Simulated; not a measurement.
# NiO2: a scan of the volume

Aim, for NiO2: follow energy and moments against volume.

Program: an electronic-structure code. Level of theory: DFT PBEsol, scalar-relativistic, plane waves, PAW. These are calculated values, not measurements.

**1. Starting point**

It takes space group C2/m (No. 12, monoclinic). The conventional cell has a = 4.875 Å, b = 2.814 Å, c = 4.802 Å, α = 90.00°, β = 109.55°, γ = 90.00°. Around Ni (site symmetry 2/m) lie 6 O at 1.92 to 1.95 Å. O (site symmetry m) is surrounded by 3 Ni at 1.92 to 1.95 Å.

Cell or atoms stand a little off a more symmetric structure (R-3m at a tolerance of 0.3 Å), so results at this geometry aren't those of that ideal crystal.

As a file:

```xyz
3
Lattice="2.4377 -1.4070 0.0000 2.4377 1.4070 0.0000 -1.6073 0.0000 4.5253" Properties=species:S:1:pos:R:3 pbc="T T T"
Ni    0.0000    0.0000    0.0000
O     3.2268    0.0000    1.0453
O     0.0413    0.0000    3.4800
```

Source of the structure: the Crystallography Open Database. It is taken as it stands there.

**2. The base run, which the others are set against**

input.yaml

```yaml
crystal:
  lattice:
    - [2.4377, -1.40705, 0.0]
    - [2.4377, 1.40705, 0.0]
    - [-1.60732, 0.0, 4.52531]
  atoms:
    - { symbol: Ni, position: [0.0, 0.0, 0.0] }
    - { symbol: O, position: [0.738, 0.738, 0.231] }
    - { symbol: O, position: [0.262, 0.262, 0.769] }
basis:
  ecutwfc: 420
kpoints:
  mp_grid: { grid: [12, 12, 6] }
hamiltonian:
  xc: pbesol
scf:
  occupations: { method: gaussian, width: 0.02 }
output:
  forces: true
  stress: true
  eigenvalues: true
  populations: true
```

Its results, from an earlier run: -2307.8478 eV/atom at zero smearing, pressure -17.37 GPa, largest force 2.117 eV/Å, gap on the mesh 0.68 eV, in 7 SCF cycles and 10 s.

**3. V/V0 = 1.06, start: large parallel starting moments**

input.yaml

```yaml
crystal:
  lattice:
    - [2.4855101772, -1.4346462218, 0.0]
    - [2.4855101772, 1.4346462218, 0.0]
    - [-1.6388440817, 0.0, 4.6140641014]
  atoms:
    - { symbol: Ni, position: [0.0, 0.0, 0.0], spin: 3.5 }
    - { symbol: O, position: [0.738, 0.738, 0.231] }
    - { symbol: O, position: [0.262, 0.262, 0.769] }
basis:
  ecutwfc: 420
kpoints:
  mp_grid: { grid: [12, 12, 6] }
hamiltonian:
  xc: pbesol
scf:
  occupations: { method: gaussian, width: 0.02 }
output:
  forces: true
  stress: true
  eigenvalues: true
  populations: true
magnetization:
  spin_polarized: true
```

Run with:

```console
dft run input.yaml --threads 1 --pin off --max-ram 2560MiB --backend cpu --events-out ev --progress --plain --runs-dir out
```

Output, shortened:

```text
Warning: where an SCF of this run starts from atoms to list the orders of its open shells, Ni (site 0, from 0) starts with 2.00 μB on its 3d shell, in the place of the 3.50 μB that the deck gives it: its open shells can hold no more by Hund's first rule. To start from spheres of the given [...]
Warning: RAYON_NUM_THREADS=1 ignored (pool sized by the plan → 1); use --threads N
[...]
Pseudopotentials: kind: paw
Pseudopotential: Ni, paw, valence charge 18, recommended cutoff 420 eV (normal), Ni.paw
Pseudopotential: O, paw, valence charge 6, recommended cutoff 420 eV (normal), O.paw
Functional definition: PBEsol
[...]
Crystal: 3 atoms, lattice volume = 32.906 Å³
Basis set: ecut = 420 eV, 659 PW (Γ), exchange–correlation on 40×40×72 points (8 copies of the dense FFT grid, shifted against one another)
Bands: 21, of which v1, the nominal top of the filled ones, is band 15 counted from 1 (14 counted from 0)
Symmetry: 4 space group operations
Space group: C2/m (ITA 12), of the structure as read, at distance tolerance 3.2e-5 Å
Magnetic group: BNS 12.58 (UNI 65), of the structure as read, at distance tolerance 3.2e-5 Å
k-points: 242 of 864
[...]
Starting moments: Σ|m| = 3.5 μB on 1 of 3 sites
[...]
SCF iter   1: F=—  HF=-6923.857120 eV  |F-HF|=—  |Δ(HF+E_count)|=         —  Δρ=2.64e-1 (↑8.45e-2 ↓2.64e-1)  dr2=1.71e1  dr2_m=7.22e0  M=0.000 μB ∫|m|=0.223 μB  β_m=0.30  ethr=3.10e-3  ⟨swp⟩=5.3  Hψ=43784  notcnv=0
[...]
SCF iter  13: F=-6923.298508 eV  HF=-6923.298508 eV  |F-HF|=1.03e-9  |Δ(HF+E_count)|=  2.36e-10  Δρ=9.92e-7 (↑9.92e-7 ↓9.88e-7)  dr2=1.06e-9  dr2_m=3.78e-12  M=0.000 μB ∫|m|=0.000 μB  ethr=1.01e-11  ⟨swp⟩=7.3  Hψ=36748  notcnv=0
[...]
WARN: the starting moments were not kept: the SCF closed with an absolute magnetisation of 2.5e-6 μB, where they sum to 3.5 μB in size (1 site). That is at most 0.1 of that sum. Measured as dr2_m measures the in/out step, that magnetisation stands 2.7e-12 eV from none, at or under the [...]
SCF converged after 13 iterations
Magnetization: 0.0000 μB (15.0000 up, 15.0000 down)
Absolute magnetization: 0.0000 μB (∫|ρ↑−ρ↓|, with the PAW one-centre terms)
Spin contamination: 0.0000 ħ² per cell (⟨S²⟩ above its minimum at these occupations)
Per-site moments (μB) at R_I (Å): [(7.099220206945037e-7, 0.8084907144890816), (-5.46302047379238e-7, 0.8084907144890816), (-5.463020473870751e-7, 0.8084907144890816)]
Free energy (F): -6923.298508 eV
[...]
E sigma→0 (E₀):  -6923.298508 eV
Fermi energy:    6.694160 eV
[...]
--- Forces (eV/Å), atoms counted from 1 ---
  atom   1  Ni    -0.00000000     0.00000000    -0.00000000
  atom   2  O      0.16373596    -0.00000000    -2.57233037
  atom   3  O     -0.16373596     0.00000000     2.57233037
[...]
--- Stress (GPa, compression-positive) ---
      -23.715179      -0.000000       1.669884
       -0.000000     -23.383636      -0.000000
        1.669884      -0.000000     -25.803780
  P = ⅓ Tr σ = -24.3009 GPa (-243.009 kbar)
--- Band table (eV; the first three rows and the last of 484) ---
  k-point 0 ↑: bands = ["-97.1575", "-57.6943", "-57.6619", "-57.5683", "-12.1407", "-10.3571", "1.0368", "1.9798", "2.0595", "4.6326", "4.6673", "5.6045", "5.6719", "5.8225", "5.9878", "8.0734", "8.1793", "13.0871", "16.8381", "21.1624", "25.1345"]
[...]
--- Löwdin populations: 3 sites ---
  site symbol       q [e]    m [muB]
     0     Ni     16.7898     0.0000
     1      O      6.5429    -0.0000
     2      O      6.5429    -0.0000
  spilling = 0.004148 (of n_electrons = 30.000000)
```

Wall time 29 s (1 thread of Arm Neoverse V1, shared host); peak memory 0.5 GiB.

This run gives -2307.7662 eV/atom at zero smearing, pressure -24.30 GPa, largest force 2.578 eV/Å and a gap of 0.63 eV on the mesh. The moments have vanished. The log warns that the starting moments were lost.

**4. V/V0 = 1.12, start: large parallel starting moments**

input.yaml, as its differences from that of step 3:

```diff
@@ -2,5 +2,5 @@
   lattice:
-    - [2.4855101772, -1.4346462218, 0.0]
-    - [2.4855101772, 1.4346462218, 0.0]
-    - [-1.6388440817, 0.0, 4.6140641014]
+    - [2.5315485744, -1.4612197652, 0.0]
+    - [2.5315485744, 1.4612197652, 0.0]
+    - [-1.669199924, 0.0, 4.6995290968]
   atoms:
```

Run with:

```console
dft run input.yaml --threads 1 --pin off --max-ram 2560MiB --backend cpu --events-out ev --progress --plain --runs-dir out
```

Output, shortened:

```text
Warning: where an SCF of this run starts from atoms to list the orders of its open shells, Ni (site 0, from 0) starts with 2.00 μB on its 3d shell, in the place of the 3.50 μB that the deck gives it: its open shells can hold no more by Hund's first rule. To start from spheres of the given [...]
Warning: RAYON_NUM_THREADS=1 ignored (pool sized by the plan → 1); use --threads N
[...]
[... 4 set-up lines as earlier in the session ...]
[...]
Crystal: 3 atoms, lattice volume = 34.769 Å³
Basis set: ecut = 420 eV, 669 PW (Γ), exchange–correlation on 40×40×72 points (8 copies of the dense FFT grid, shifted against one another)
Bands: 21, of which v1, the nominal top of the filled ones, is band 15 counted from 1 (14 counted from 0)
[... 1 set-up line as earlier in the session ...]
Space group: C2/m (ITA 12), of the structure as read, at distance tolerance 3.3e-5 Å
Magnetic group: BNS 12.58 (UNI 65), of the structure as read, at distance tolerance 3.3e-5 Å
k-points: 242 of 864
[...]
WARN: the starting moments were not kept: the SCF closed with an absolute magnetisation of 4.7e-7 μB, where they sum to 3.5 μB in size (1 site). That is at most 0.1 of that sum. Measured as dr2_m measures the in/out step, that magnetisation stands 1.0e-13 eV from none, at or under the [...]
Absolute magnetization: 0.0000 μB (∫|ρ↑−ρ↓|, with the PAW one-centre terms)
Spin contamination: 0.0000 ħ² per cell (⟨S²⟩ above its minimum at these occupations)
Per-site moments (μB) at R_I (Å): [(-2.2768826015941082e-8, 0.8234661577490313), (1.5922317549114003e-8, 0.8234661577490313), (1.5922317566568295e-8, 0.8234661577490313)]
Free energy (F): -6922.987039 eV
[...]
E sigma→0 (E₀):  -6922.987039 eV
Fermi energy:    5.867210 eV
[...]
--- Forces (eV/Å), atoms counted from 1 ---
  atom   1  Ni     0.00000000     0.00000000     0.00000000
  atom   2  O      0.13054287     0.00000000    -2.92208677
  atom   3  O     -0.13054287     0.00000000     2.92208677
[...]
--- Stress (GPa, compression-positive) ---
      -28.848030       0.000000       1.292285
        0.000000     -29.060091       0.000000
        1.292285       0.000000     -28.978032
  P = ⅓ Tr σ = -28.9621 GPa (-289.621 kbar)
--- Band table (eV; the first three rows and the last of 484) ---
  k-point 0 ↑: bands = ["-97.8289", "-58.3648", "-58.3335", "-58.2412", "-12.5525", "-10.9694", "0.5906", "1.4899", "1.5669", "3.9711", "4.0028", "4.8666", "4.9325", "5.0570", "5.2326", "7.1575", "7.2566", "11.8858", "15.7929", "19.8838", "23.8292"]
[...]
--- Löwdin populations: 3 sites ---
  site symbol       q [e]    m [muB]
     0     Ni     16.7982    -0.0000
     1      O      6.5391     0.0000
     2      O      6.5391     0.0000
  spilling = 0.004122 (of n_electrons = 30.000000)
```

It took 32 s on 1 thread of Arm Neoverse V1, shared host; peak memory 0.51 GiB.

Read-out: -2307.6623 eV/atom at zero smearing, pressure -28.96 GPa, largest force 2.925 eV/Å and a gap of 0.59 eV on the mesh. The moments have vanished. The log warns that the starting moments were lost.

**5. V/V0 = 1.2, start: large parallel starting moments**

input.yaml, as its differences from that of step 4:

```diff
@@ -2,5 +2,5 @@
   lattice:
-    - [2.5315485744, -1.4612197652, 0.0]
-    - [2.5315485744, 1.4612197652, 0.0]
-    - [-1.669199924, 0.0, 4.6995290968]
+    - [2.5904427941, -1.4952137398, 0.0]
+    - [2.5904427941, 1.4952137398, 0.0]
+    - [-1.7080323714, 0.0, 4.8088594497]
   atoms:
```

Run with:

```console
dft run input.yaml --threads 1 --pin off --max-ram 2560MiB --backend cpu --events-out ev --progress --plain --runs-dir out
```

Output, shortened:

```text
Warning: where an SCF of this run starts from atoms to list the orders of its open shells, Ni (site 0, from 0) starts with 2.00 μB on its 3d shell, in the place of the 3.50 μB that the deck gives it: its open shells can hold no more by Hund's first rule. To start from spheres of the given [...]
Warning: RAYON_NUM_THREADS=1 ignored (pool sized by the plan → 1); use --threads N
[...]
[... 4 set-up lines as earlier in the session ...]
[...]
Crystal: 3 atoms, lattice volume = 37.252 Å³
Basis set: ecut = 420 eV, 707 PW (Γ), exchange–correlation on 40×40×72 points (8 copies of the dense FFT grid, shifted against one another)
Bands: 21, of which v1, the nominal top of the filled ones, is band 15 counted from 1 (14 counted from 0)
[... 2 set-up lines as earlier in the session ...]
Magnetic group: BNS 12.58 (UNI 65), of the structure as read, at distance tolerance 3.3e-5 Å
k-points: 242 of 864
[...]
WARN: the starting moments were not kept: the SCF closed with an absolute magnetisation of 3.4e-6 μB, where they sum to 3.5 μB in size (1 site). That is at most 0.1 of that sum. Measured as dr2_m measures the in/out step, that magnetisation stands 9.9e-12 eV from none, at or under the [...]
Absolute magnetization: 0.0000 μB (∫|ρ↑−ρ↓|, with the PAW one-centre terms)
Spin contamination: 0.0000 ħ² per cell (⟨S²⟩ above its minimum at these occupations)
Per-site moments (μB) at R_I (Å): [(1.4367178836239716e-6, 0.8426233634688185), (-7.674392205846539e-7, 0.8426233634688185), (-7.674392205760142e-7, 0.8426233634688185)]
Free energy (F): -6922.505993 eV
[...]
E sigma→0 (E₀):  -6922.505993 eV
Fermi energy:    4.899089 eV
[...]
--- Forces (eV/Å), atoms counted from 1 ---
  atom   1  Ni     0.00000000     0.00000000    -0.00000000
  atom   2  O      0.09470911    -0.00000000    -3.25238273
  atom   3  O     -0.09470911     0.00000000     3.25238273
[...]
--- Stress (GPa, compression-positive) ---
      -33.037412      -0.000000       0.903449
       -0.000000     -33.766128      -0.000000
        0.903449      -0.000000     -31.349994
  P = ⅓ Tr σ = -32.7178 GPa (-327.178 kbar)
--- Band table (eV; the first three rows and the last of 484) ---
  k-point 0 ↑: bands = ["-98.6190", "-59.1543", "-59.1244", "-59.0339", "-13.0477", "-11.6918", "0.0619", "0.9107", "0.9844", "3.1893", "3.2177", "4.0004", "4.0640", "4.1559", "4.3418", "6.0831", "6.1742", "10.4854", "14.5577", "18.3818", "22.2688"]
[...]
--- Löwdin populations: 3 sites ---
  site symbol       q [e]    m [muB]
     0     Ni     16.8107     0.0000
     1      O      6.5334    -0.0000
     2      O      6.5334    -0.0000
  spilling = 0.004087 (of n_electrons = 30.000000)
```

It took 34 s on 1 thread of Arm Neoverse V1, shared host; peak memory 0.53 GiB.

Result: -2307.5020 eV/atom at zero smearing, pressure -32.72 GPa, largest force 3.254 eV/Å and a gap of 0.55 eV on the mesh. The moments have vanished. The log warns that the starting moments were lost.

**6. V/V0 = 1.3, start: large parallel starting moments**

input.yaml, as its differences from that of step 5:

```diff
@@ -2,5 +2,5 @@
   lattice:
-    - [2.5904427941, -1.4952137398, 0.0]
-    - [2.5904427941, 1.4952137398, 0.0]
-    - [-1.7080323714, 0.0, 4.8088594497]
+    - [2.660488431, -1.5356443561, 0.0]
+    - [2.660488431, 1.5356443561, 0.0]
+    - [-1.7542176088, 0.0, 4.9388911276]
   atoms:
```

Run with:

```console
dft run input.yaml --threads 1 --pin off --max-ram 2560MiB --backend cpu --events-out ev --progress --plain --runs-dir out
```

Output, shortened:

```text
Warning: where an SCF of this run starts from atoms to list the orders of its open shells, Ni (site 0, from 0) starts with 2.00 μB on its 3d shell, in the place of the 3.50 μB that the deck gives it: its open shells can hold no more by Hund's first rule. To start from spheres of the given [...]
Warning: RAYON_NUM_THREADS=1 ignored (pool sized by the plan → 1); use --threads N
[...]
[... 4 set-up lines as earlier in the session ...]
[...]
Crystal: 3 atoms, lattice volume = 40.356 Å³
Basis set: ecut = 420 eV, 791 PW (Γ), exchange–correlation on 48×48×72 points (8 copies of the dense FFT grid, shifted against one another)
Bands: 21, of which v1, the nominal top of the filled ones, is band 15 counted from 1 (14 counted from 0)
[... 1 set-up line as earlier in the session ...]
Space group: C2/m (ITA 12), of the structure as read, at distance tolerance 3.4e-5 Å
Magnetic group: BNS 12.58 (UNI 65), of the structure as read, at distance tolerance 3.4e-5 Å
k-points: 242 of 864
[...]
WARN: the starting moments were not kept: the SCF closed with an absolute magnetisation of 1.9e-6 μB, where they sum to 3.5 μB in size (1 site). That is at most 0.1 of that sum. Measured as dr2_m measures the in/out step, that magnetisation stands 2.4e-12 eV from none, at or under the [...]
Absolute magnetization: 0.0000 μB (∫|ρ↑−ρ↓|, with the PAW one-centre terms)
Spin contamination: 0.0000 ħ² per cell (⟨S²⟩ above its minimum at these occupations)
Per-site moments (μB) at R_I (Å): [(-7.868003911570405e-7, 0.8654079199473484), (4.854236788000047e-7, 0.8654079199473484), (4.854236787755736e-7, 0.8654079199473484)]
Free energy (F): -6921.847997 eV
[...]
E sigma→0 (E₀):  -6921.847997 eV
Fermi energy:    3.864172 eV
[...]
--- Forces (eV/Å), atoms counted from 1 ---
  atom   1  Ni     0.00000000     0.00000000     0.00000000
  atom   2  O      0.06043652     0.00000000    -3.50724201
  atom   3  O     -0.06043652     0.00000000     3.50724201
[...]
--- Stress (GPa, compression-positive) ---
      -35.486181       0.000000       0.552470
        0.000000     -36.620803       0.000000
        0.552470       0.000000     -32.399385
  P = ⅓ Tr σ = -34.8355 GPa (-348.355 kbar)
--- Band table (eV; the first three rows and the last of 484) ---
  k-point 0 ↑: bands = ["-99.4670", "-60.0028", "-59.9741", "-59.8861", "-13.5954", "-12.4715", "-0.5097", "0.2844", "0.3543", "2.3455", "2.3704", "3.0708", "3.1310", "3.1881", "3.3837", "4.9318", "5.0141", "8.9974", "13.2255", "16.7720", "20.5558"]
[...]
--- Löwdin populations: 3 sites ---
  site symbol       q [e]    m [muB]
     0     Ni     16.8274    -0.0000
     1      O      6.5256     0.0000
     2      O      6.5256     0.0000
  spilling = 0.004045 (of n_electrons = 30.000000)
```

Wall time 39 s (1 thread of Arm Neoverse V1, shared host); peak memory 0.55 GiB.

Result: -2307.2827 eV/atom at zero smearing, pressure -34.84 GPa, largest force 3.508 eV/Å and a gap of 0.50 eV on the mesh. The moments have vanished. The log warns that the starting moments were lost.

**7. The sweep of the volume side by side**

The cell is scaled evenly at fixed fractional positions; V0 is the volume of the base cell. Start: large parallel starting moments.

| V/V0 | energy above the lowest (meV/atom) | pressure (GPa) |
| --- | --- | --- |
| 1.06 | 0.00 | -24.3 |
| 1.12 | 104 | -29.0 |
| 1.20 | 264 | -32.7 |
| 1.30 | 484 | -34.8 |

**8. Summary of results**

| quantity | value |
| --- | --- |
| lowest point, start “large parallel starting moments” | V/V0 = 1.06 |

What this shows: For the start “large parallel starting moments” the lowest point lies at V/V0 = 1.06, the smallest volume tried; all points are expanded cells, and the minimum lies below them. From this start no run keeps a moment; that shows where this start leads, and other orders were not tried at these volumes. The listed cell is far from this method's equilibrium (-17.4 GPa, forces up to 2.12 eV/Å), so its values are not those of the relaxed crystal.
